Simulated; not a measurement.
Method: DFT PBE, scalar-relativistic, plane waves, PAW. All cells share a 420 eV cutoff and Γ-centred k meshes spaced at most about 0.3 Å⁻¹ (about 0.25 or finer for metals, 2π included). No spin polarisation.

All energies are static (0 K, no zero-point motion).

Question: Order these relaxed structures of InGaTe2 by energy, lowest first, with the energy over the lowest of them.
A.

```
In Ga Te
1.0
     5.45906    0.00000    0.00000
    -2.72953    4.72769    0.00000
     0.00000    0.00000    5.44486
In Ga Te
1 1 2
Direct
  0.00000 0.00000 0.00000
  0.00000 0.00000 0.50000
  0.33333 0.66667 0.50000
  0.66667 0.33333 0.50000
```

B.

```
In Ga Te
1.0
    -4.28111    4.28111    3.41331
     4.28111   -4.28111    3.41331
     4.28111    4.28111   -3.41331
In Ga Te
2 2 4
Direct
  0.75000 0.75000 0.00000
  0.25000 0.25000 0.00000
  0.25000 0.75000 0.50000
  0.75000 0.25000 0.50000
  0.17100 0.67100 0.84201
  0.67100 0.82900 0.50000
  0.32900 0.17100 0.50000
  0.82900 0.32900 0.15799
```

C.

```
In Ga Te
1.0
     4.41561    0.00000    0.00000
    -2.20780    3.82403    0.00000
     0.00000    0.00000    8.99960
In Ga Te
1 1 2
Direct
  0.00000 0.00000 0.50000
  0.66667 0.33333 0.00000
  0.66667 0.33333 0.29919
  0.66667 0.33333 0.70081
```

Answer: B (0 meV/atom), C (392 meV/atom), A (504 meV/atom). Forms: B I4/mcm; C P-6m2; A P6/mmm. Counting Te atoms around Ga and In (those within 1.25 times the shortest such distance or 1.15 times the sum of covalent radii, 1.27 where that leaves under three; the shortest distance is added where it exceeds 1.18 times the sum of covalent radii): B has In 8 from 3.6 Å, Ga 4; C has In 6, Ga 2; A has In 12 from 4.2 Å, Ga 6 from 3.2 Å. Origin: A and C, invented; B, reached from a Materials Project cell.

These runs have no spin–orbit coupling, which can matter for Te. Cells relaxed within their symmetry can be saddle points. Some types were kept out of the candidates beforehand, so the set may lack a known form.
